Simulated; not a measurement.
TaF3:

```
CELL_PARAMETERS angstrom
3.90120 0.00000 0.00000
0.00000 3.90120 0.00000
0.00000 0.00000 3.90120
ATOMIC_POSITIONS crystal
Ta 0.00000 0.00000 0.00000
F 0.00000 0.00000 0.50000
F 0.00000 0.50000 0.00000
F 0.50000 0.00000 0.00000
```

Base run:

```yaml
Program: an electronic-structure code
Functional: revPBE
Potentials_or_basis: built-in PAW
Cutoff: "420 eV (not typed: the program's choice for these potentials)"
k_mesh: 7 × 7 × 7
Occupations: fermi-dirac, width 0.05 eV
Spin: no spin polarisation
```

Its results: band gap on the k mesh none (metal or under the smearing width); pressure 28.6 GPa.

Question: The run is repeated on the same cell with these changes: functional from revPBE to BLYP. What comes out?

Answer: Band gap on the k mesh none (metal or under the smearing width); pressure 29.7 GPa.

Caveats: the pressure on the cell as given is tens of GPa; spin-orbit coupling is left out, which moves the levels of the heavy elements; the PAW data sets come from PBE, with cores solved anew for the run's functional, which leaves a small shift of forces and pressure.

Wall-clock times with 4 atoms in the input: BLYP band structure, 3.7 s; revPBE band structure, 5.1 s. They ran on one thread of Intel Xeon at 2.3 GHz. Each time covers all that its run computed. The hosts were shared, so the times are rough. The program was a development build.
